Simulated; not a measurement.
## Point defect: Si on an Al site in AlP

Level of theory: DFT PBE, scalar-relativistic, plane waves, PAW. (420 eV cutoff, 2×2×2 k-mesh, shifted by half a step, Gaussian smearing of 0.01 eV, collinear spin in charge 0 alone)

Host crystal, relaxed:

```cif
data_structure
_symmetry_space_group_name_H-M 'P 1'
_symmetry_Int_Tables_number 1
_cell_length_a 3.8876
_cell_length_b 3.8876
_cell_length_c 6.3808
_cell_angle_alpha 90.000
_cell_angle_beta 90.000
_cell_angle_gamma 120.000
_cell_volume 83.52
loop_
_atom_site_label
_atom_site_type_symbol
_atom_site_fract_x
_atom_site_fract_y
_atom_site_fract_z
_atom_site_occupancy
Al1 Al 0.33333 0.66667 0.00005 1
Al2 Al 0.66667 0.33333 0.50005 1
P1 P 0.33333 0.66667 0.37495 1
P2 P 0.66667 0.33333 0.87495 1
```

Supercell of 48 atoms, rows in host cell vectors: 0 2 1; -2 -2 1; 2 0 1. Atoms relax at the host's cell, keeping the symmetry that the supercell leaves at the site. The cell is small, so energies carry finite-size errors of tenths of an eV. The host's Kohn–Sham gap is 1.96 eV. Atoms are taken from and returned to the elements' standard states. Charged cells are corrected for image charges with the computed static dielectric tensor (mean 10.5) and aligned with the host's potential at far atoms (alignment terms reach 0.08 eV). No band-filling term is added, and the Fermi level counts from the host's valence band top.

Defect: Si on an Al site at (0.333, 0.667, 0.000) of the host cell.

Problem. What is the formation energy of the neutral defect?

Solution. 2.01 eV.

Problem. Does the neutral defect carry a moment, and how do its surroundings relax?

Solution. It changes the cell's moment by 0.50 μB (a fraction, from partly filled bands). The nearest neighbours before are 3 P at 2.38 Å, 1 P at 2.39 Å; after relaxation the atoms near the site are 3 P at 2.34 Å, 1 P at 2.36 Å; the largest move is 0.05 Å.

Problem. Charges +1, 0, -1 were computed. Which is stable where in the gap?

Solution. Among the charges computed the stable one is +1 at the valence band top, changing to 0 at 1.79 eV. In charge -1 the extra carrier would gain by moving to a band edge of the host, so it isn't bound in the gap. In charge 0 the cell has partly filled bands: a level of the defect may be part filled, the carrier may sit in the host's bands, or levels may cross between the k points, so transitions that involve it are doubtful. Levels between neighbouring charges: (+1/0) 1.79 eV, (0/-1) 2.17 eV.

Cost: 7 of the runs behind this took 1.4 to 66 s of wall time each (median 5.6 s), on 1 to 4 threads of Intel Xeon 6975P-C (Granite Rapids), where recorded. Among them: PBE single point, 4.6 s on 4 threads; PBE relaxation (3 runs), 21 to 66 s each on 4 threads. Launch command of the longest: `dft run input.yaml --threads 4 --pin off --max-ram 6144MiB --backend cpu --events-out ev --progress --plain --runs-dir out`. The times give a sense of scale, and aren't a controlled comparison. Some machines were shared, and the program was a development build.
